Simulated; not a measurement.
Space group Pm-3m (No. 221). a = 3.940 Å, b = 3.940 Å, c = 3.940 Å, α = 90.00°, β = 90.00°, γ = 90.00°
```
atom site symmetry x y z
  Ag    1a m-3m  0.0000  0.0000  0.0000
  Pt    3c    4/mm.m  0.0000  0.5000  0.5000
```

Equation of state of this AgPt3 structure (not necessarily the ground state), with shape and atoms relaxed at each volume where symmetry leaves them free. It has no gap at any of these volumes. The calculation used an electronic-structure code, DFT PBEsol, scalar-relativistic, plane waves, PAW.

Settings: cutoff 420 eV, Γ-centred mesh 10×10×10 on the computed 4-atom cell, Gaussian smearing of 0.10 eV; no spin polarisation.

| V (Å³/atom) | E − E(largest V) (meV/atom) | P (GPa) |
| --- | --- | --- |
| 14.375 | 10.54 | 17.56 |
| 14.834 | -25.45 | 7.93 |
| 15.293 | -36.37 | 0.00 |
| 15.752 | -26.67 | -6.53 |
| 16.210 | 0.00 | -11.88 |

Problem. Fit a third-order Birch–Murnaghan equation to E(V).

Solution. V0 = 15.29 Å³/atom, B0 = 239 GPa, B0' = 5.5.

Spin-orbit coupling is left out, which matters for the bands of heavy elements.

Timing: 8 of the runs behind this (inputs of 4 atoms) took 6.7 to 29 s of wall time each (median 7.4 s), on one thread of various Arm Neoverse and Intel Xeon processors. The hosts were shared, so the times are rough. The program was a development build.
